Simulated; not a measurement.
# MoN (P6_3/mmc): electronic heat capacity and spin susceptibility from the density of states

Theory: DFT PBE, scalar-relativistic, plane waves, PAW.

Settings: cutoff 420 eV, Γ-centred mesh 18×18×8 on the computed 4-atom cell, Gaussian smearing of 0.10 eV; no spin polarisation.

Relaxed cell: P6_3/mmc, a = 2.859 Å, b = 2.859 Å, c = 5.685 Å, α = 90.00°, β = 90.00°, γ = 120.00°, 4 atoms in the primitive cell. Whether it is the stable form of this composition wasn't checked.

The density of states at the Fermi level is 1.894 states/eV in the cell of 4 atoms (2 formula units; both spins, tetrahedra on a 27×27×12 mesh).

Problem. What Sommerfeld coefficient and Pauli susceptibility does this give?

Solution. Per formula unit N(E_F) = 0.947 states/eV. γ = (π²/3) k_B² N(E_F) N_A = 2.357 mJ/(mol K²) per state/eV, so γ = 2.2 mJ/(mol K²), a mole of formula units. χ_P = μ_B² N(E_F) N_A = 3.23×10⁻⁵ emu/mol per state/eV gives 3.1×10⁻⁵ emu/mol. This is the bare band result: a measured γ of the same phase is as a rule larger by a factor 1 + λ from phonons and spin fluctuations, the spin part of χ is larger by the Stoner factor, and a measured χ also holds orbital and core terms. N(E_F) at one energy is sensitive to the mesh where the density of states has sharp peaks.

A ferromagnetic start lost its moments in a first run, so spin was left out; other magnetic orders weren't tried.

Cost: 1 run of about 0.55 core-minutes, on Intel Xeon 6975P-C (Granite Rapids) (shared hosts).